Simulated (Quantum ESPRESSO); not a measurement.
# ZnGeAs2: equation of state with LDA

Crystal: ZnGeAs2.

```
CELL_PARAMETERS angstrom
-2.83500 2.83500 5.57500
2.83500 -2.83500 5.57500
2.83500 2.83500 -5.57500
ATOMIC_POSITIONS crystal
As 0.13900 0.62500 0.01400
As 0.87500 0.86100 0.48600
As 0.61100 0.12500 0.98600
As 0.37500 0.38900 0.51400
Ge 0.25000 0.75000 0.50000
Ge 0.50000 0.50000 0.00000
Zn 0.75000 0.25000 0.50000
Zn 0.00000 0.00000 0.00000
```

| Item | Value |
| --- | --- |
| Program | Quantum ESPRESSO 7.5 |
| Task | equation of state |
| Functional | LDA |
| Potentials or basis | GBRV 1.5 LDA |
| Cutoff | 762 eV |
| Density cutoff | 6095 eV |
| k mesh | 4 × 4 × 4 |
| Occupations | fermi-dirac, width 0.05 eV |
| Spin | no spin polarisation |

```json
{
 "Equilibrium volume": "22.01 Å³/atom",
 "Bulk modulus at fixed shape and positions": "72 GPa",
 "Pressure derivative of the bulk modulus": "5.1"
}
```

Energy against volume, from the lowest point:
```tsv
volume (Å³/atom)	energy (meV/atom)
21.060	9.95
21.508	2.62
21.956	0.00
22.404	1.55
22.852	6.72
23.300	15.09
23.748	26.38
```

All runs of the series together: 10 min on 2 threads of AMD EPYC 9R14 (Zen 4), with other jobs on the host.

Caveat: the k mesh is coarse (spacing up to 0.39 Å⁻¹), so the values aren't converged; the cell was scaled at fixed shape and fractional positions, which overstates the stiffness of a crystal with free parameters, most of all of layers and chains.
